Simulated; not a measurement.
Method: DFT PBE, scalar-relativistic, plane waves, PAW. All cells share a 420 eV cutoff and Γ-centred k meshes spaced at most about 0.3 Å⁻¹ (about 0.25 or finer for metals, 2π included). No spin polarisation.

Temperature and zero-point effects are left out.

Compare these two cells of BiTe, each relaxed at this level.

A.

```yaml
crystal:
  lattice:
    - [2.42492, 1.40003, 3.30622]
    - [-2.42492, 1.40003, 3.30622]
    - [0.00000, -2.80006, 3.30622]
  atoms:
    - { symbol: Bi, position: [0.00000, 0.00000, 0.00000] }
    - { symbol: Te, position: [0.50000, 0.50000, 0.50000] }
```

B.

```yaml
crystal:
  lattice:
    - [4.68435, 0.00000, 0.00000]
    - [-2.34218, 4.05677, 0.00000]
    - [0.00000, 0.00000, 7.46232]
  atoms:
    - { symbol: Bi, position: [0.00000, 0.00000, 0.00000] }
    - { symbol: Bi, position: [0.00000, 0.00000, 0.50000] }
    - { symbol: Te, position: [0.33333, 0.66667, 0.25000] }
    - { symbol: Te, position: [0.66667, 0.33333, 0.75000] }
```

**Question.** Which form is favoured at zero pressure, and by what margin per atom?

**Answer.** A is lower, by 53 meV/atom. A has space group R-3m (No. 166), 33.7 Å³/atom and no gap on its mesh; B has the nickel arsenide type, space group P6_3/mmc (No. 194), 35.5 Å³/atom and no gap. Counting Te atoms around Bi (those within 1.25 times the shortest such distance or 1.15 times the sum of covalent radii), A and B both have Bi 6. The denser one is the lower, and pressure would at first widen the difference. Origin: A, reached from a Materials Project cell, among other starts; B, invented. The lowest form computed isn't among them: it has space group P-3m1 (No. 164), 36.3 Å³/atom, is reached from a cell as deposited in COD and lies 126 meV/atom below the best shown.

Spin–orbit coupling, which can matter for Bi and Te, is left out. In R-3m an odd number of electrons in the primitive cell allows no gap without spin; a larger cell or a magnetic state could open one. Cells relaxed within their symmetry can be saddle points. Some structure types and database cells were kept out of the candidates from the start, so a known form may be missing.
